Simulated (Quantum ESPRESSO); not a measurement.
Runs of Quantum ESPRESSO 7.5 on NiTe2 (Melonite). Symmetry: P-3m1, No. 164, trigonal system. Conventional cell: a = 3.861 Å, b = 3.861 Å, c = 5.297 Å, α = 90.00°, β = 90.00°, γ = 120.00°. Te (site symmetry 3m) has 3 Ni at 2.59 Å as nearest neighbours. Ni (site symmetry -3m) has 6 Te at 2.59 Å as nearest neighbours. 

```csv
task,level,potentials or basis,spin,U,k mesh,smearing,mixing beta,iterations,form of the LDA correlation,k mesh for the Wannier functions,start of the occupations,mesh quality,gap on the mesh (eV),pressure (GPa),moment (μB),largest force (eV/Å)
band structure,PBEsol,GBRV 1.5 PBEsol,"collinear, ferromagnetic start",-,8 × 8 × 5,fermi-dirac 0.05 eV,0.3,-,-,-,-,not flagged,none,-2.3,0.00,0.07
energy-loss spectrum,PBEsol,GBRV 1.5 PBEsol,off,-,4 × 4 × 3,gaussian 0.136 eV,0.5,400,-,-,-,coarse,none,-2.3,-,(b)
Wannier functions,LDA,GBRV 1.5 LDA,"collinear, ferromagnetic start",-,6 × 6 × 4,fermi-dirac 0.05 eV,0.3,-,PZ81,5 × 5 × 3,-,coarse,none,-4.6,0.00,(c)
band structure,LDA,GBRV 1.5 LDA,"collinear, ferromagnetic start",-,8 × 8 × 5,fermi-dirac 0.05 eV,0.3,-,PZ81,-,-,not flagged,none,(a),0.00,0.21
Hubbard U by linear response,LDA+U,GBRV 1.5 LDA,"collinear, ferromagnetic start",Ni d U = 0.0001 eV,6 × 6 × 4,cold 0.2 eV,0.3,-,PZ81,-,default,coarse,none,-4.5,0.00,0.31
```

Alike in all rows: cell as given; cutoff (eV) 612.

Task: Fill in the values left out.

Result: (a) -4.3; (b) 0.24; (c) 0.28.

Caveats: some runs use coarse meshes; some levels on the path didn't converge (some runs); the wave vector is under the mesh spacing, so the intraband response is poorly sampled (some runs); the Lanczos chain is short for so many electrons, so humps in the spectrum may be artefacts (some runs); the Wannier minimisation didn't converge (some runs); the computed U isn't converged in cell size (some runs); the U is typed as a test and isn't derived for this compound (some runs).

A k mesh can miss the band edges, and the runs leave out spin-orbit coupling on Te.

A gap of «none» marks a metal or a gap under the smearing width.

Not every run made on this cell is shown here.

Cost: 5 timed runs behind this (inputs of 3 atoms) needed 3.6 to 12 min of wall time each (median 4.1 min), on 1 to 2 threads or MPI ranks of various Arm Neoverse and Intel Xeon processors. For example: PBEsol band structure, 3.6 min on 2 MPI ranks; LDA band structure, 3.8 min on 2 MPI ranks. This isn't a like-for-like benchmark. The hosts were shared with other jobs.
